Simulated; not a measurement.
TiPd:

```
Pd Ti
1.0
     3.18000    0.00000    0.00000
     0.00000    3.18000    0.00000
     0.00000    0.00000    3.18000
Pd Ti
1 1
Direct
  0.00000 0.00000 0.00000
  0.50000 0.50000 0.50000
```

Program: an electronic-structure code. Alike in all runs: task band structure; potentials or basis built-in PAW; cell as given; smearing fermi-dirac 0.05 eV.

Problem. Order these runs on this cell by their pressure, lowest first.
A. level LDA; spin SOC, no magnetisation; k mesh 6 × 6 × 6; cutoff (eV) 420
B. level BLYP; spin off; k mesh 8 × 8 × 8; cutoff (eV) 420
C. level r2SCAN; spin off; k mesh 8 × 8 × 8; cutoff (eV) 500
D. level RPBE; spin off; k mesh 8 × 8 × 8; cutoff (eV) 420
E. level PBEsol; spin SOC, no magnetisation; k mesh 6 × 6 × 6; cutoff (eV) 420

Solution. A (-11.9 GPa), E (-7.3 GPa), C (-3.5 GPa), D (3.3 GPa), B (5.7 GPa).

Caveats: the PAW data sets come from PBE, with cores solved anew for the run's functional, which leaves a small shift of forces and pressure.

Runs at the PBE level aren't shown here.

Time and hardware: 5 timed runs behind this (inputs of 2 atoms) took 0.59 to 3.3 s of wall time each (median 1.2 s), on 2 threads of AMD EPYC 9R45 (Zen 5). The hosts were shared, so the times are rough. The program was a development build.
